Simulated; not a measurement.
# ErAl2Ge2 (P-3m1): further runs

The runs below take ErAl2Ge2 through single point, with PBEsol.

Program: an electronic-structure code. These are calculated values, not measurements. Logs are shortened: lines on timing, memory, paths and dates and some standing lists are left out, and cuts for length are marked.

### Step 1. The crystal as given

Symmetry: P-3m1, No. 164, trigonal system. Conventional cell: a = 4.222 Å, b = 4.222 Å, c = 6.566 Å, α = 90.00°, β = 90.00°, γ = 120.00°. Er (site symmetry -3m) has 6 Ge at 2.96 Å and 6 Al at 3.37 Å as nearest neighbours. Ge (site symmetry 3m) is surrounded by 4 Al at 2.52 to 2.56 Å. Al (site symmetry 3m) has 4 Ge at 2.52 to 2.56 Å as nearest neighbours.

The cell is a database's computed one.

### Step 2. Single point, PBEsol, collinear spin, random start

input.yaml reads:

```yaml
crystal:
  lattice:
    - [4.2222385088, 0.0, 0.0]
    - [-2.1111192544, 3.6565658095, 0.0]
    - [0.0, 0.0, 6.56608415]
  atoms:
    - { symbol: Er, position: [0.0, 0.0, 0.0], spin: 1.94 }
    - { symbol: Ge, position: [0.3333333333, 0.6666666667, 0.25666414] }
    - { symbol: Ge, position: [0.6666666667, 0.3333333333, 0.74333586] }
    - { symbol: Al, position: [0.3333333333, 0.6666666667, 0.64592182] }
    - { symbol: Al, position: [0.6666666667, 0.3333333333, 0.35407818] }
hamiltonian:
  xc: pbesol
  pseudopotentials: { kind: paw }
magnetization:
  spin_polarized: true
kpoints:
  mp_grid: { grid: [7, 7, 4] }
scf:
  occupations: { method: fermi_dirac, width: 0.05 }
output:
  forces: true
  stress: true
  eigenvalues: true
```

Potentials or basis: built-in PAW.

Launch:

```
> dft run input.yaml --threads 2 --pin off --max-ram 5632MiB --backend cpu --events-out ev --progress --plain --runs-dir out
```

The program printed:

```text
Warning: where this run starts from atoms, the 4f shell of Er (site 0, from 0) starts with a moment of 2.52 μB, by Hund's first rule and in the place of the 1.94 μB that the deck gives it, the electrons of either spin spread evenly over its orbitals. The first iterations hold it so, then one of them chooses the order of the orbitals in the run's own bands; that SCF has its whole band count from the start. To start from spheres of the given moment, with no order chosen, type scf.initial_density.shell_occupations: []
Warning: RAYON_NUM_THREADS=2 ignored (pool sized by the plan → 2); use --threads N
Engine: dft, aarch64-unknown-linux-gnu
Pseudopotentials: kind: paw
Pseudopotential: Er, paw, valence charge 22, recommended cutoff 420 eV (normal), Er.paw
Pseudopotential: Ge, paw, valence charge 14, recommended cutoff 420 eV (normal), Ge.paw
Pseudopotential: Al, paw, valence charge 3, recommended cutoff 420 eV (normal), Al.paw
Functional definition: PBEsol
  exchange = pbesol_x
  correlation = pbesol_c
Crystal: 5 atoms, lattice volume = 101.373 Å³
Basis set: ecut = 420 eV, 1971 PW (Γ), exchange–correlation on 60×60×90 points (8 copies of the dense FFT grid, shifted against one another)
Bands: 35, of which v1, the nominal top of the filled ones, is band 28 counted from 1 (27 counted from 0)
Symmetry: 12 space group operations
Space group: P-3m1 (ITA 164), of the structure as read, at distance tolerance 4.7e-5 Å
Magnetic group: BNS 164.85 (UNI 1315), of the structure as read, at distance tolerance 4.7e-5 Å
k-points: 28 of 196
Non-local potential: Er, projectors of the file, l = 0: 3, l = 1: 2, l = 2: 2, l = 3: 3
Non-local potential: Ge, projectors of the file, l = 0: 2, l = 1: 2, l = 2: 3, l = 3: 1
Non-local potential: Al, projectors of the file, l = 0: 2, l = 1: 2, l = 2: 1
PAW form: soft (Blöchl's): semilocal exchange-correlation on the pseudo side does not see the compensation charge
PAW frozen core: Er, regenerated for the run's functional, and the local potential with it (the file was generated under x = pbe(κ = 0.804, μ = 0.2195149727645171), c = pbe(β = 0.06672455060314922))
PAW frozen core: Ge, regenerated for the run's functional, and the local potential with it (the file was generated under x = pbe(κ = 0.804, μ = 0.2195149727645171), c = pbe(β = 0.06672455060314922))
PAW frozen core: Al, regenerated for the run's functional, and the local potential with it (the file was generated under x = pbe(κ = 0.804, μ = 0.2195149727645171), c = pbe(β = 0.06672455060314922))
PAW one-centre angular grid: Er, 590 points (default); XC on 64 Gauss nodes
PAW one-centre angular grid: Ge, 590 points (default); XC on 64 Gauss nodes
PAW one-centre angular grid: Al, 110 points (default); XC on 64 Gauss nodes
Initial density: superposition of atomic densities (chi_scale 0.1, normalization cell, long waves kept (reshape's long-wave potential 0.05 eV rms))
Initial wavefunctions: pseudopotential atomic-orbital guess
Functional: x = pbesol(κ = 0.804, μ = 0.12345679012345678), c = pbesol(β = 0.046)
SCF iter   1: F=—  HF=-21538.604170 eV  |F-HF|=—  |Δ(HF+E_count)|=         —  Δρ=3.41e-2 (↑2.39e-2 ↓3.41e-2)  dr2=8.74e0  dr2_m=6.07e-2  M=2.297 μB ∫|m|=2.352 μB  β_m=0.30  ethr=3.10e-3  ⟨swp⟩=6.2  Hψ=7782  notcnv=0
preconditioner: auto → Kerker (q_TF=auto, 2.471 Å⁻¹)  [metal: Δε(μ)=0.026 eV  Ē_g=15.090 eV  σ=0.050 eV  W_gap=0.13  n_scr=22 (ndim 8)  ℏωp=27.1 eV  f_vac=0.000  D(μ)=2.80/eV (n_scr^D=22)]
[... 40 lines left out ...]
SCF iter  10: F=—  HF=-21531.787385 eV  |F-HF|=—  |Δ(HF+E_count)|=   1.53e-3  Δρ=1.04e-3 (↑7.91e-4 ↓1.04e-3)  dr2=3.43e-3  dr2_m=1.84e-5  M=2.431 μB ∫|m|=2.521 μB  β_m=0.55  ethr=1.63e-6  ⟨swp⟩=3.0  Hψ=9158  notcnv=0  defer=83  recentre
SCF iter  11: F=—  HF=-21531.785093 eV  |F-HF|=—  |Δ(HF+E_count)|=   2.29e-3  Δρ=3.23e-4 (↑3.23e-4 ↓3.00e-4)  dr2=2.59e-4  dr2_m=4.12e-6  M=2.428 μB ∫|m|=2.517 μB  β_m=0.67  ethr=1.63e-6  ⟨swp⟩=3.0  Hψ=8976  notcnv=0  defer=78
SCF iter  12: F=—  HF=-21531.785062 eV  |F-HF|=—  |Δ(HF+E_count)|=   3.07e-5  Δρ=2.65e-4 (↑7.65e-5 ↓2.65e-4)  dr2=6.36e-5  dr2_m=1.15e-5  M=2.427 μB ∫|m|=2.515 μB  β_m=0.83  ethr=4.63e-7  ⟨swp⟩=2.0  Hψ=7802  notcnv=0  defer=80
SCF iter  13: F=—  HF=-21531.785219 eV  |F-HF|=—  |Δ(HF+E_count)|=   1.56e-4  Δρ=1.77e-4 (↑6.01e-5 ↓1.77e-4)  dr2=4.23e-5  dr2_m=5.82e-6  M=2.425 μB ∫|m|=2.513 μB  β_m=0.79  ethr=1.14e-7  ⟨swp⟩=2.0  Hψ=7684  notcnv=0  defer=80
SCF iter  14: F=—  HF=-21531.785248 eV  |F-HF|=—  |Δ(HF+E_count)|=   2.97e-5  Δρ=5.45e-5 (↑2.42e-5 ↓5.45e-5)  dr2=4.62e-6  dr2_m=8.89e-7  M=2.423 μB ∫|m|=2.511 μB  β_m=0.86  ethr=7.56e-8  ⟨swp⟩=2.0  Hψ=7699  notcnv=0  defer=80
SCF iter  15: F=—  HF=-21532.114031 eV  |F-HF|=—  |Δ(HF+E_count)|=         —  Δρ=1.19e-2 (↑1.60e-4 ↓1.19e-2)  dr2=1.64e-2  dr2_m=3.28e-2  M=2.401 μB ∫|m|=2.525 μB  β_m=1.00  ethr=8.25e-9  ⟨swp⟩=2.0  Hψ=7697  notcnv=0  defer=80
Mixer restart at iter 15: flushing history
SCF iter  16: F=—  HF=-21531.730176 eV  |F-HF|=—  |Δ(HF+E_count)|=   3.84e-1  Δρ=9.36e-4 (↑5.35e-4 ↓9.36e-4)  dr2=7.56e-4  dr2_m=9.47e-5  M=2.399 μB ∫|m|=2.521 μB  β_m=0.86  ethr=8.93e-5  ⟨swp⟩=2.1  Hψ=6359  notcnv=0  defer=82
SCF iter  17: F=—  HF=-21531.731292 eV  |F-HF|=—  |Δ(HF+E_count)|=   1.12e-3  Δρ=6.69e-4 (↑5.27e-4 ↓6.69e-4)  dr2=7.94e-4  dr2_m=3.15e-5  M=2.400 μB ∫|m|=2.523 μB  β_m=0.86  ethr=1.35e-6  ⟨swp⟩=3.0  Hψ=9225  notcnv=0  defer=82
SCF iter  18: F=—  HF=-21531.731164 eV  |F-HF|=—  |Δ(HF+E_count)|=         —  Δρ=6.48e-4 (↑4.02e-4 ↓6.48e-4)  dr2=8.25e-4  dr2_m=2.57e-5  M=2.398 μB ∫|m|=2.519 μB  ethr=1.35e-6  ⟨swp⟩=3.0  Hψ=8870  notcnv=0  defer=82
Mixer restart at iter 18: flushing history
SCF iter  19: F=—  HF=-21531.785254 eV  |F-HF|=—  |Δ(HF+E_count)|=         —  Δρ=2.50e-5 (↑7.57e-6 ↓2.50e-5)  dr2=1.21e-6  dr2_m=1.37e-7  M=2.423 μB ∫|m|=2.511 μB  β_m=0.86  ethr=8.25e-9  ⟨swp⟩=7.6  Hψ=14891  notcnv=0  defer=78
SCF iter  20: F=—  HF=-21531.785255 eV  |F-HF|=—  |Δ(HF+E_count)|=   1.61e-6  Δρ=1.53e-5 (↑1.09e-5 ↓1.53e-5)  dr2=4.29e-7  dr2_m=7.58e-8  M=2.423 μB ∫|m|=2.511 μB  β_m=0.93  ethr=2.16e-9  ⟨swp⟩=2.0  Hψ=8619  notcnv=0  defer=78
SCF iter  21: F=—  HF=-21531.785256 eV  |F-HF|=—  |Δ(HF+E_count)|=   1.19e-6  Δρ=3.15e-5 (↑1.46e-5 ↓3.15e-5)  dr2=1.98e-6  dr2_m=8.56e-8  M=2.423 μB ∫|m|=2.510 μB  β_m=0.51  ethr=7.65e-10  ⟨swp⟩=3.0  Hψ=8337  notcnv=0  defer=78  recentre
SCF iter  22: F=—  HF=-21531.785257 eV  |F-HF|=—  |Δ(HF+E_count)|=   6.44e-7  Δρ=1.36e-5 (↑6.35e-6 ↓1.36e-5)  dr2=1.25e-7  dr2_m=4.03e-8  M=2.423 μB ∫|m|=2.510 μB  β_m=0.51  ethr=7.65e-10  ⟨swp⟩=3.0  Hψ=8486  notcnv=0  defer=78
SCF iter  23: F=—  HF=-21531.785259 eV  |F-HF|=—  |Δ(HF+E_count)|=   1.66e-6  Δρ=1.31e-5 (↑1.73e-6 ↓1.31e-5)  dr2=3.84e-8  dr2_m=3.46e-8  M=2.423 μB ∫|m|=2.510 μB  β_m=0.98  ethr=2.23e-10  ⟨swp⟩=2.0  Hψ=7742  notcnv=0  defer=78
SCF iter  24: F=—  HF=-21531.785260 eV  |F-HF|=—  |Δ(HF+E_count)|=   1.23e-6  Δρ=1.38e-5 (↑1.35e-6 ↓1.38e-5)  dr2=9.50e-8  dr2_m=3.83e-8  M=2.423 μB ∫|m|=2.510 μB  β_m=0.48  ethr=6.86e-11  ⟨swp⟩=2.4  Hψ=7769  notcnv=0  defer=78
SCF iter  25: F=—  HF=-21531.785262 eV  |F-HF|=—  |Δ(HF+E_count)|=   1.67e-6  Δρ=1.14e-5 (↑1.09e-6 ↓1.14e-5)  dr2=2.36e-8  dr2_m=2.72e-8  M=2.423 μB ∫|m|=2.510 μB  β_m=0.12  ethr=6.86e-11  ⟨swp⟩=3.0  Hψ=8430  notcnv=0  defer=78
SCF iter  26: F=—  HF=-21531.785263 eV  |F-HF|=—  |Δ(HF+E_count)|=   1.62e-6  Δρ=1.09e-5 (↑1.46e-6 ↓1.09e-5)  dr2=2.05e-8  dr2_m=2.47e-8  M=2.423 μB ∫|m|=2.510 μB  β_m=0.06  ethr=4.22e-11  ⟨swp⟩=3.0  Hψ=8237  notcnv=0  defer=78
SCF iter  27: F=—  HF=-21531.785265 eV  |F-HF|=—  |Δ(HF+E_count)|=   1.78e-6  Δρ=1.11e-5 (↑4.84e-6 ↓1.11e-5)  dr2=1.03e-7  dr2_m=2.48e-8  M=2.423 μB ∫|m|=2.510 μB  β_m=0.26  ethr=3.66e-11  ⟨swp⟩=3.0  Hψ=8561  notcnv=0  defer=78
SCF iter  28: F=—  HF=-21531.785269 eV  |F-HF|=—  |Δ(HF+E_count)|=   4.33e-6  Δρ=9.05e-6 (↑2.20e-6 ↓9.05e-6)  dr2=5.66e-8  dr2_m=1.61e-8  M=2.423 μB ∫|m|=2.511 μB  β_m=0.74  ethr=3.66e-11  ⟨swp⟩=3.2  Hψ=9440  notcnv=0  defer=78
SCF iter  29: F=—  HF=-21531.785277 eV  |F-HF|=—  |Δ(HF+E_count)|=   7.28e-6  Δρ=8.75e-6 (↑2.06e-6 ↓8.75e-6)  dr2=6.08e-8  dr2_m=1.80e-8  M=2.423 μB ∫|m|=2.511 μB  β_m=0.93  ethr=3.66e-11  ⟨swp⟩=4.1  Hψ=11620  notcnv=0  defer=78
SCF iter  30: F=—  HF=-21531.785277 eV  |F-HF|=—  |Δ(HF+E_count)|=   5.11e-7  Δρ=6.76e-6 (↑1.37e-6 ↓6.76e-6)  dr2=4.17e-8  dr2_m=1.18e-8  M=2.423 μB ∫|m|=2.511 μB  β_m=0.97  ethr=3.66e-11  ⟨swp⟩=3.0  Hψ=9033  notcnv=0  defer=78
SCF iter  31: F=—  HF=-21531.785277 eV  |F-HF|=—  |Δ(HF+E_count)|=   3.68e-7  Δρ=5.82e-6 (↑2.88e-6 ↓5.82e-6)  dr2=6.51e-8  dr2_m=2.54e-9  M=2.422 μB ∫|m|=2.511 μB  β_m=0.83  ethr=3.66e-11  ⟨swp⟩=3.0  Hψ=8719  notcnv=0  defer=78
SCF iter  32: F=—  HF=-21531.785277 eV  |F-HF|=—  |Δ(HF+E_count)|=   5.03e-9  Δρ=2.11e-6 (↑1.88e-6 ↓2.11e-6)  dr2=8.47e-9  dr2_m=8.40e-10  M=2.422 μB ∫|m|=2.511 μB  β_m=0.80  ethr=3.66e-11  ⟨swp⟩=3.0  Hψ=8564  notcnv=0  defer=78
SCF iter  33: F=-21531.785277 eV  HF=-21531.785277 eV  |F-HF|=1.25e-8  |Δ(HF+E_count)|=  5.53e-10  Δρ=4.41e-6 (↑6.03e-7 ↓4.41e-6)  dr2=5.94e-9  dr2_m=4.79e-9  M=2.422 μB ∫|m|=2.511 μB  ethr=1.51e-11  ⟨swp⟩=5.8  Hψ=17259  notcnv=0
SCF 2 converged in 33 iterations: F = -21531.785277 eV  dr2 = 5.94e-9
SCF converged after 33 iterations
Magnetization: 2.4224 μB (29.2112 up, 26.7888 down)
Absolute magnetization: 2.5072 μB (∫|ρ↑−ρ↓|, with the PAW one-centre terms)
Spin contamination: 0.0503 ħ² per cell (⟨S²⟩ above its minimum at these occupations)
Per-site moments (μB) at R_I (Å): [(2.452675182416469, 1.2224620895521976), (-0.0016905474958036624, 1.039594744353754), (-0.001690547495803676, 1.039594744353754), (-0.00419356387010051, 1.039594744353754), (-0.004193563870100654, 1.039594744353754)]
Free energy (F): -21531.785277 eV
Harris-Foulkes:  -21531.785277 eV  (|F-HF|=1.25e-8)
Internal energy: -21531.716857 eV  (E = F + TS)
E sigma→0 (E₀):  -21531.751067 eV
Entropy (-TS):   -0.068420 eV (-13.684 meV/atom)
Fermi energy:    10.374814 eV
--- Per-component energies (eV) ---
  E_band       = -237.441308
  E_kinetic    = 650.290550
  E_local      = -10410.200590  (includes V_loc(G=0)·N_el)
  E_nonlocal   = 1539.701793
  E_hartree    = 4586.697030
  E_xc         = -424.622688
  E_vxc        = -418.118561  (∫ρ·V_xc dr)
  E_paw        = -11886.003075  (= ΣΔE_a)
  E_vpaw       = -772.510912  (= ΣTr[D̂ρ^β])
  E_aug_tail   = 0.000572  (compensation charges beyond the density's cutoff)
  E_ewald      = -5590.423307
  E_core_change = 2.842859  (= ΣΔE_core)
  E_smearing   = -0.068420  (= −TS)
  E_closure    = -0.000000  (closes the sum)
  Σ components = -21531.785277   (vs F -21531.785277, Δ=0.00e0)
--- Forces (eV/Å), atoms counted from 1 ---
  atom   1  Er     0.00000000    -0.00000000     0.00000000
  atom   2  Ge    -0.01198831    -0.00692145    -0.25981225
  atom   3  Ge     0.01198831     0.00692145     0.25981225
  atom   4  Al     0.00973277     0.00561921    -0.03700407
  atom   5  Al    -0.00973277    -0.00561921     0.03700407
  max |Σ_I F_I| component: 6.94e-18 eV/Å
--- Stress (GPa, compression-positive) ---
       -0.020537      -0.001340      -0.085241
       -0.001340      -0.018990      -0.049214
       -0.085253      -0.049221       1.898738
  P = ⅓ Tr σ = 0.6197 GPa (6.197 kbar)
--- Band table (eV; the first three rows and the last of 120) ---
  k-point 0 ↑: bands = ["-39.0083", "-13.8808", "-13.8798", "-13.8518", "-13.8515", "-13.8375", "-13.8305", "-13.8192", "-13.8190", "-13.8181", "-13.8179", "-13.1909", "-13.0706", "-13.0559", "-1.1617", "1.2027", "4.6108", "7.6107", "7.6581", "7.6612", "8.1342", "8.1353", "8.3012", "8.3969", "8.4001", "8.4303", "9.8010", "10.3721", "10.3790", "11.4505", "11.7459", "11.7577", "11.7577", "12.3734", "12.7140"]
  k-point 1 ↑: bands = ["-39.0083", "-13.8823", "-13.8813", "-13.8506", "-13.8502", "-13.8371", "-13.8306", "-13.8189", "-13.8187", "-13.8180", "-13.8179", "-13.1915", "-13.0707", "-13.0560", "-0.9837", "0.7164", "5.4280", "7.6034", "7.6391", "7.6564", "8.2173", "8.2978", "8.3996", "8.4107", "8.4176", "8.4614", "9.3352", "9.7719", "9.7784", "10.2034", "11.5413", "11.5425", "11.7327", "13.1254", "13.1257"]
  k-point 2 ↑: bands = ["-39.0083", "-13.8838", "-13.8827", "-13.8494", "-13.8491", "-13.8368", "-13.8308", "-13.8184", "-13.8182", "-13.8181", "-13.8181", "-13.1921", "-13.0708", "-13.0561", "-0.6936", "0.1882", "6.7660", "7.5548", "7.6241", "7.6257", "7.8231", "8.2809", "8.3669", "8.4200", "8.4213", "8.8590", "8.8609", "9.0379", "9.0551", "10.1762", "11.3282", "11.3295", "11.5528", "14.1352", "14.1356"]
  k-point 59 ↓: bands = ["-37.9521", "-13.8666", "-13.8584", "-13.8507", "-13.8495", "-13.8293", "-13.8291", "-13.8227", "-13.8216", "-13.8184", "-13.8178", "-12.4666", "-12.4170", "-12.3758", "0.7366", "1.5011", "4.2417", "4.3706", "6.5849", "7.5593", "8.1463", "9.0642", "9.6862", "9.6919", "9.7448", "9.8508", "10.3935", "10.4188", "10.4578", "10.9278", "11.7422", "11.9967", "13.2184", "13.8415", "14.3481"]
```

It took 87 s on 2 threads of Arm Neoverse V1, shared host; peak memory 0.66 GiB.

Results:

```yaml
Free_energy: -21531.7853 eV
Pressure: 0.6 GPa
Band_gap_on_the_k_mesh: none (metal or under the smearing width)
Net_moment: 2.42 μB per cell
Absolute_moment: 2.51 μB per cell
Site_moments: Er +2.45; Ge -0.00; Al -0.00 μB
```

Stress tensor (GPa, compression positive):
```
-0.02  0.00 -0.09
 0.00 -0.02 -0.05
-0.09 -0.05  1.90
```

Caveat: the magnetic or orbital state may not be the lowest; spin-orbit coupling is left out, which moves the levels of the heavy elements; without U or exact exchange the f levels are misplaced, which can close gaps and shift moments and volumes; the PAW data sets come from PBE, with cores solved anew for the run's functional, which leaves a small shift of forces and pressure. The state reached can hang on the start; a lower one may exist.

(Part 1 of 2 ends here.)
